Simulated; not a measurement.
# KMnF₃

Method: PBE with spin–orbit coupling; two-component spinors; PAW, 420 eV, Γ-centred 6×6×6 mesh, 0.05 eV Gaussian smearing. The datasets are the program's generated set soft_2.

```
K Mn F
1.0
     4.25224    0.00000    0.00000
     0.00000    4.25224    0.00000
     0.00000    0.00000    4.25224
K Mn F
1 1 3
Cartesian
  2.1261 2.1261 2.1261
  0.0000 0.0000 0.0000
  2.1261 0.0000 0.0000
  0.0000 2.1261 0.0000
  0.0000 0.0000 2.1261
```

The chain of runs began from a measured cell (COD), expanded in volume.

Magnetic state: ferromagnetic, site spin moments Mn 4.30; F 0.30 μB, along [001] (Cartesian), which lowers the symmetry.

The run above is the reference. The same cell was run again with other input settings; several of them aren't fit for production, so the rows show the settings' effect and aren't properties of the material.

| keys changed | outcome | ΔE (meV/atom) | P (GPa) | gap on the mesh (eV) | cell moment (μB) | largest force component (eV/Å) | SCF iterations | rough core-seconds | new warnings |
| --- | --- | --- | --- | --- | --- | --- | --- | --- | --- |
| none (reference) | converged | 0.0 | 0.0 | 1.33 | 5.00 | 0.000 | – | – | – |
| hamiltonian.xc: "pbe" → "rpbe"; hamiltonian.dispersion: "d3bjatm" | converged | – | -4.6 | 1.60 | 5.00 | 0.000 | 13 | 90 | – |
| hamiltonian.xc: "pbe" → "revpbe"; scf.n_extra_bands: 4 | converged | – | 2.8 | 1.55 | 5.00 | 0.000 | 15 | 100 | – |
| kpoints.mp_grid.shift: [0.5, 0.5, 0.5] | converged | 0.0 | 0.0 | 1.79 | 5.00 | 0.000 | 14 | 50 | – |
| hamiltonian.dispersion: "d3bjatm"; hamiltonian.xc: "pbe" → "revpbe" | converged | – | 0.7 | 1.55 | 5.00 | 0.000 | 13 | 90 | – |
| hamiltonian.hubbard: {"sites": [{"species": "Mn", "l": "d", "u_eff": 1.0}], "double_counting": "fll"} | converged | – | 0.3 | 1.71 | 5.00 | 0.000 | 13 | 100 | – |
| scf.occupations.width: 0.05 → null; scf.occupations.method: "gaussian" → "tetrahedron_uncorrected" | converged | 0.0 | 0.0 | 1.33 | 5.00 | 0.000 | 15 | 110 | band table not solved further |
| scf.mixing.preconditioner: "local_kerker" | converged | 0.0 | 0.0 | 1.33 | 5.00 | 0.000 | 13 | 100 | – |

These changes also left energy (to 0.1 meV/atom), pressure, gap, moment and forces as in the reference: kpoints.mp_grid.grid: [6, 6, 6] → [4, 4, 4]; scf.mixing.preconditioner: "ldos"; scf.algorithm: "density_mixing".

ΔE is the energy with the smearing extrapolated to zero. It is left out where the change alters the Hamiltonian or the spin treatment. The varied runs start from atomic densities (corrected by the program's trained start where that serves), with the default search for lower states unless a row changes it, while the reference went on from a saved state, so a magnet may end in another state whatever the setting.

(1) What happens with these changes: hamiltonian.dispersion: "d3bjatm"?

Answer:

(1) outcome converged, P (GPa) -1.1, gap on the mesh (eV) 1.33, cell moment (μB) 5.00, largest force component (eV/Å) 0.000, SCF iterations 13, rough core-seconds 90.

In «hamiltonian.dispersion: "d3bjatm"; hamiltonian.xc: "pbe" → "revpbe"» the pressure rises though a dispersion correction pulls inward, so the other changes outweigh it.

The pair part of a dispersion correction pulls inward (a three-body part mostly pushes out), and in metals and ionic crystals with large ions it often overbinds.

Of the reference: Kohn–Sham gaps of semilocal functionals lie under measured ones, often by a third or more. Site moments are of spin, integrated over Gaussian weights of 0.5 Å, which gives about a tenth less on f atoms than spheres do. Only parallel moments were tried, so the real magnetic order may be another. The relaxed cell is 5 % larger in volume than the cell of this structure in the Crystallography Open Database (14.71 Å³/atom, 2004).

Hardware for the timed runs behind this: 4 threads of Arm Neoverse V1. The hosts were shared with other jobs. The program was a development build.
